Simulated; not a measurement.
RbBH4 (F-43m) from a database of computed structures at its r2SCAN geometry, run in a plane-wave code at 3 levels of theory. No spin polarisation and no zero-point or thermal motion.

The LDA input:
```yaml
crystal:
  lattice:
    - [0.0, 3.466365069, 3.466365069]
    - [3.466365069, 0.0, 3.466365069]
    - [3.466365069, 3.466365069, 0.0]
  atoms:
    - { symbol: Rb, position: [0.0, 0.0, 0.0] }
    - { symbol: B, position: [0.5, 0.5, 0.5] }
    - { symbol: H, position: [0.6019746649, 0.6019746649, 0.6019746649] }
    - { symbol: H, position: [0.1940760054, 0.6019746649, 0.6019746649] }
    - { symbol: H, position: [0.6019746649, 0.6019746649, 0.1940760054] }
    - { symbol: H, position: [0.6019746649, 0.1940760054, 0.6019746649] }
kpoints:
  mp_grid: { grid: [6, 6, 6] }
  band_path:
    path:
      - [0.0, 0.0, 0.0]
      - [-0.5, -0.5, 0.0]
      - [-0.375, -0.375, 0.25]
      - [-0.375, 0.0, 0.375]
      - [0.0, 0.0, 0.5]
      - [-0.5, -0.25, 0.25]
      - [0.0, 0.5, 0.5]
    npoints: 1
hamiltonian:
  xc: lda
scf:
  occupations: { method: fixed }
  n_extra_bands: 5
output:
  forces: true
  stress: true
  eigenvalues: true
```

Main results, then, where recorded, the levels near the gap in eV from the Fermi energy (columns number the bands from 0), one row a point of the path (Γ, X, U, K, L, W, X):
```
Crystal: 6 atoms, lattice volume = 83.302 Å³
Symmetry: 24 space group operations
Space group: F-43m (ITA 216)
```
```
Basis set: ecut = 420 eV, 1639 PW (Γ)
k-points: 16 of 216 (time reversal used)
SCF 1 converged in 6 iterations: F = -3385.199787 eV  dr2 = 4.28e-8
Free energy (F): -3385.199787 eV
Fermi energy:    -1.102563 eV
--- Forces (eV/Å), atoms counted from 1 ---
  atom   1  Rb      0.00000      0.00000      0.00000
  atom   2  B       0.00000      0.00000      0.00000
  atom   3  H       0.11988      0.11988      0.11988
  atom   4  H       0.11988    -0.11988    -0.11988
  atom   5  H     -0.11988    -0.11988      0.11988
  atom   6  H     -0.11988      0.11988    -0.11988
--- Stress (GPa, compression-positive) ---
       -1.060474       0.000000       0.000000
        0.000000      -1.060474       0.000000
        0.000000       0.000000      -1.060474
  P = ⅓ Tr σ = -1.0605 GPa (-10.605 kbar)
```
```tsv
band_5	band_6	band_7	band_8	band_9	band_10
0.000	0.000	0.000	5.870	7.299	7.299
-0.759	-0.115	-0.115	5.641	7.926	9.369
-0.803	-0.301	-0.191	6.363	8.113	8.684
-0.803	-0.301	-0.191	6.363	8.113	8.684
-1.128	-0.261	-0.261	6.891	8.055	9.481
-0.756	-0.400	-0.170	6.847	7.381	8.593
-0.759	-0.115	-0.115	5.641	7.926	9.369
```

The LDA gap is indirect, 5.64 eV (Γ to X), below the direct gap of 5.76 eV at X.

Q: Another run on the same cell gave
```
Basis set: ecut = 420 eV, 1639 PW (Γ)
k-points: 8 of 64 (time reversal used)
SCF 1 stopped early in 2 iterations: F = -3489.120528 eV  dr2 = 1.55e-4
SCF 2 converged in 6 iterations: F = -3491.938136 eV  dr2 = 4.27e-8
hybrid outer 1: dexx = +2.004e-3 eV, tail = 2.46e-6 eV
SCF 3 converged in 4 iterations: F = -3491.938182 eV  dr2 = 2.38e-10
hybrid outer 2: dexx = +5.324e-8 eV, tail = 1.14e-9 eV, Δε = 3.36e-4 eV, ΔF = 9.21e-4 eV/Å
Free energy (F): -3491.938182 eV
Fermi energy:    -1.903051 eV
--- Forces (eV/Å), atoms counted from 1 ---
  atom   1  Rb      0.00000      0.00000      0.00000
  atom   2  B       0.00000      0.00000      0.00000
  atom   3  H       0.00639      0.00639      0.00639
  atom   4  H       0.00639    -0.00639    -0.00639
  atom   5  H     -0.00639    -0.00639      0.00639
  atom   6  H     -0.00639      0.00639    -0.00639
--- Stress (GPa, compression-positive) ---
        0.355815       0.000000       0.000000
        0.000000       0.355815       0.000000
        0.000000       0.000000       0.355815
  P = ⅓ Tr σ = 0.3558 GPa (3.558 kbar)
```
```tsv
band_5	band_6	band_7	band_8	band_9	band_10
0.000	0.000	0.000	7.625	9.045	9.045
-0.762	-0.106	-0.106	7.342	9.802	11.251
-0.801	-0.271	-0.179	8.071	9.908	10.579
-0.801	-0.271	-0.179	8.071	9.908	10.579
-1.084	-0.244	-0.244	8.602	9.867	11.223
-0.760	-0.370	-0.148	8.547	9.159	10.486
-0.762	-0.106	-0.106	7.342	9.802	11.251
```
Which level of theory gave it?

A: It is HSE06, judged by the exchange loop and the size of the gap (a near hybrid could fit too), on 4×4×4; the blocks that differ from the first input, but for the band path:
```yaml
kpoints:
  mp_grid: { grid: [4, 4, 4] }
hamiltonian:
  xc: hse06
```
HSE06 gives an indirect gap of 7.34 eV, from Γ to X; the least direct gap is 7.45 eV at X. The mean stress, +0.4 GPa, is small, and the program warns that its thresholds are loose for a hybrid's stress.

Q: Another run on the same cell gave
```
Basis set: ecut = 420 eV, 1639 PW (Γ)
k-points: 8 of 64 (time reversal used)
SCF 1 stopped early in 2 iterations: F = -3489.118704 eV  dr2 = 1.88e-4
SCF 2 stopped early in 7 iterations: F = -3493.917082 eV  dr2 = 2.94e-6
hybrid outer 1: dexx = +1.468e-2 eV, tail = 3.68e-5 eV
SCF 3 converged in 4 iterations: F = -3493.917390 eV  dr2 = 8.19e-9
hybrid outer 2: dexx = +1.021e-6 eV, tail = 5.30e-8 eV, Δε = 1.34e-3 eV, ΔF = 2.78e-3 eV/Å
Free energy (F): -3493.917391 eV
Fermi energy:    -3.324120 eV
--- Forces (eV/Å), atoms counted from 1 ---
  atom   1  Rb      0.00000      0.00000      0.00000
  atom   2  B       0.00000      0.00000      0.00000
  atom   3  H     -0.02385    -0.02385    -0.02385
  atom   4  H     -0.02385      0.02385      0.02385
  atom   5  H       0.02385      0.02385    -0.02385
  atom   6  H       0.02385    -0.02385      0.02385
--- Stress (GPa, compression-positive) ---
       -0.051989       0.000000       0.000000
        0.000000      -0.051989       0.000000
        0.000000       0.000000      -0.051989
  P = ⅓ Tr σ = -0.0520 GPa (-0.520 kbar)
```
```tsv
band_5	band_6	band_7	band_8	band_9	band_10
0.000	0.000	0.000	9.933	11.415	11.415
-0.818	-0.111	-0.111	9.613	12.185	13.638
-0.858	-0.282	-0.188	10.360	12.277	12.989
-0.858	-0.282	-0.188	10.360	12.277	12.989
-1.149	-0.258	-0.258	10.878	12.268	13.633
-0.816	-0.389	-0.153	10.828	11.538	12.888
-0.818	-0.111	-0.111	9.613	12.185	13.638
```
Which level of theory gave it?

A: It is DDH-PBE0, judged by the exchange loop and the size of the gap (a near hybrid could fit too), on 4×4×4; the blocks that differ from the first input, but for the band path:
```yaml
crystal:
  # lattice and atoms as above
  host: atoms
kpoints:
  mp_grid: { grid: [4, 4, 4] }
hamiltonian:
  xc:
    exchange: pbe
    correlation: pbe
    exx: { coeff: inverse_dielectric }
```
The DDH-PBE0 gap is indirect, 9.61 eV (Γ to X), below the direct gap of 9.72 eV at X. The mean stress, -0.1 GPa, is small, and the program warns that its thresholds are loose for a hybrid's stress.

Small level splittings and stresses of the hybrids carry the error of their coarser meshes.

Totals of different functionals can't be compared.

Spin-orbit coupling is left out.

Run times: 7 timed runs behind this (inputs of 6 atoms) took 0.78 to 18 s of wall time each (median 4.2 s), on 4 threads of Arm Neoverse V2. For example: LDA single point, 0.78 s; PBE band structure, 1.4 s; PBE relaxation, 2.9 s; r2SCAN relaxation, 4.6 s; HSE06 single point, 13 s. Launch command: `dft run input.yaml --threads 4 --pin off --max-ram 5529MiB --backend cpu --events-out ev --progress --plain --runs-dir out`. Each time covers all that its run computed. The machines were shared, and the program was a development build.
